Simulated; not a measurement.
H2O on a (100) slab of Sb (Pm-3m (No. 221)), 3 planes, outer planes Sb (top) and Sb (bottom), 1 a cell of 37.5 Å², relaxed and still whole (its atoms last):

```xyz
15
Lattice="6.1229 0.0000 0.0000 0.0000 6.1229 0.0000 0.0000 0.0000 24.7229" Properties=species:S:1:pos:R:3 pbc="T T T"
Sb    0.0000    0.0000    8.0000
Sb    0.0000    3.0615    8.0000
Sb    3.0615    0.0000    8.0000
Sb    3.0615    3.0615    8.0000
Sb    0.0671   -0.0007   11.0569
Sb   -0.0641    3.0604   11.0769
Sb    2.9989   -0.0003   11.0581
Sb    3.1279    3.0621   11.0830
Sb   -0.0861    0.0139   14.1215
Sb    0.0765    3.0623   14.1120
Sb    3.1431    0.0156   14.1178
Sb    2.9769    3.0726   14.1180
O     1.6231    4.3312   17.2189
H     2.4232    4.6036   17.6972
H     1.4733    5.0583   16.5864
```

All numbers below come from an electronic-structure code, DFT PBE+D3(BJ), scalar-relativistic, plane waves, PAW. Plane waves to 420 eV, a k mesh through Γ of 3×3×1 on the computed 15-atom cell and Gaussian smearing (0.10 eV); no spin polarisation. The cell repeats along c with a dipole correction in the vacuum.

It binds with 0.21 eV a molecule against the clean slab and the free molecule (no zero-point or thermal terms); its shortest contact is H–Sb 3.11 Å. Take first-order desorption with no barrier to adsorption, no reaction on the face and an assumed prefactor of 10^13 s⁻¹.

Problem. How long does a molecule stay at 300 K?

Solution. τ = ν⁻¹·exp(E/k_BT) with k_BT = 0.0259 eV: E/k_BT = 8.1, so τ ≈ 3×10^-10 s. At about one hit a site a second (10⁻⁶ mbar) the coverage is near τ × 1 s⁻¹, so a layer needs more than atmospheric pressure.

Problem. Where does its peak lie in a desorption experiment heated at 5 K/s?

Solution. The peak obeys E/(k_B·T_p²) = (ν/β)·exp(−E/k_BT_p). Solving gives T_p ≈ 83 K (E/k_BT_p = 29.4). An error of 0.1 eV in E moves it by about 40 K, and larger molecules have larger prefactors, which lowers it.

Problem. Is this physisorption or chemisorption?

Solution. The tightest contact, O–Sb 3.61 Å, is 1.76 times the sum of covalent radii, and deformation and lateral interaction add up to -0.03 eV; under 0.01 e cross the plane between them. This is physisorption.

The clean reference is an ideal cut relaxed in this small cell. Real faces with dangling bonds reconstruct or are passivated, and a lower clean face would weaken the binding, shorten τ and lower T_p.

The reference crystal is the simple cubic form of Sb, which isn't its usual structure.

Wall-clock times, where recorded: PBE+D3(BJ) cell relaxation, 1.8 s on 4 threads; PBE+D3(BJ) single point (3 runs, 3 to 15 atoms), 0.89 to 5.3 s each on 4 threads; PBE+D3(BJ) relaxation (5 runs, 3 to 15 atoms), 20 s to 4.4 min each on 1 to 4 threads. They ran on various AMD EPYC and Arm Neoverse processors (where recorded). Launch command of the longest: `dft run input.yaml --threads 4 --pin off --max-ram 12288MiB --backend cpu --events-out ev --progress --plain --runs-dir out`. This isn't a like-for-like benchmark. Some hosts were shared, so the times are rough. The program was a development build.
